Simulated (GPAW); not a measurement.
Crystal: NbRu.

```
Ru Nb
1.0
     3.18400    0.00000    0.00000
     0.00000    3.18400    0.00000
     0.00000    0.00000    3.18400
Ru Nb
1 1
Cartesian
  1.5920 1.5920 1.5920
  0.0000 0.0000 0.0000
```

Program: GPAW 26.7.0. Alike in all runs: no spin polarisation; cell as given; k mesh 8 × 8 × 8; cutoff (eV) 600.

Q: Order these runs on this cell by their pressure, lowest first.
A. level revPBE+D3(BJ)+U; potentials or basis the program's PAW data sets (release 1.2.1) made for this functional, pw; U Nb d U = 6 eV, Ru d U = 3 eV; smearing methfessel-paxton 0.2 eV; k mesh for the DOS 12 × 12 × 12; dos width 0.1 eV; smearing order 1
B. level revPBE+D3(BJ)+U; potentials or basis the program's PAW data sets (release 1.2.1) made for this functional, pw; U Nb d U = 2 eV, Ru d U = 5.3 eV; smearing methfessel-paxton 0.1 eV; smearing order 1
C. level LDA; potentials or basis the program's PAW data sets (release 1.2.1) made for this functional, pw; smearing gaussian 0.05 eV
D. level PBEsol+U; potentials or basis PAW data sets generated in the run's folder for this functional, pw; U Nb d U = 6.2 eV, Ru d U = 7 eV; smearing gaussian 0.05 eV; k mesh for the DOS 12 × 12 × 12; dos width 0.05 eV

A: C (-15.3 GPa), B (-11.2 GPa), A (-6.3 GPa), D (1.2 GPa).

Caveats: U without spin polarisation on a metal has little footing (some runs); the U is typed as a test and isn't derived for this compound (some runs); this smearing can pin the Fermi level at a band edge (some runs); pairwise dispersion overbinds metals, which lowers pressure and volume (some runs); so large a pressure means that the cell lies far from this level's equilibrium, or that cutoff or potentials fall short (some runs).

Cost: 4 timed runs behind this (inputs of 2 atoms) took 22 to 63 s of wall time each, on one thread of Arm Neoverse V1. For example: LDA single point, 22 s. The hosts were shared with other jobs, which can slow a run.
